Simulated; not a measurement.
TiRh: strain energy, fitted

TiRh, P4/mmm, a = 2.926 Å, c = 3.370 Å. The structure is a COD entry; whether it is the stable form wasn't checked. The program: PBEsol, PAW, 420 eV, Γ-centred 18×18×16 mesh on 2 atoms, Gaussian smearing 0.10 eV; no spin polarisation. Series: biaxial strain in the a-b plane, c and atoms relaxed; x is the strain in per cent. y is the free energy over the unstrained cell, V0 = 14.430 Å³/atom.

| x (%) | y (meV/atom) |
| --- | --- |
| -3.0 | 19.72 |
| -2.0 | 7.68 |
| -1.0 | ? |
| 0.0 | 0.00 |
| 1.0 | 2.83 |
| 2.0 | 7.81 |
| 3.0 | 13.61 |

Task: Fit y = c2 x² + c3 x³ to the other rows, turn c2 into a modulus, and predict the missing energy.

Result: Least squares on the rows shown. y = 1.8711 x² − 0.10269 x³. In eV per unit strain² c2 is 18.71; M is the biaxial modulus (E = M V0 ε²): 18.71 × 160.2 / (14.430) = 208 GPa. With a term in x⁴ added, the coefficient of x² becomes 2.085, 11 % more, which shows how far this figure hangs on the form. At x = -1.0 the fit asked for gives 1.97 meV/atom. The run gave 1.33 meV/atom, so the fit is 0.64 meV/atom too high, within the rms miss on the fitted rows (0.78 meV/atom).

Wall-clock times with 2 atoms in the input, where recorded: PBEsol single point, 8.8 s; PBEsol cell relaxation (6 runs), 44 to 58 s each. They ran on one thread of Arm Neoverse V2. The times give a sense of scale, and aren't a controlled comparison. The hosts were shared with other jobs. The program was a development build.
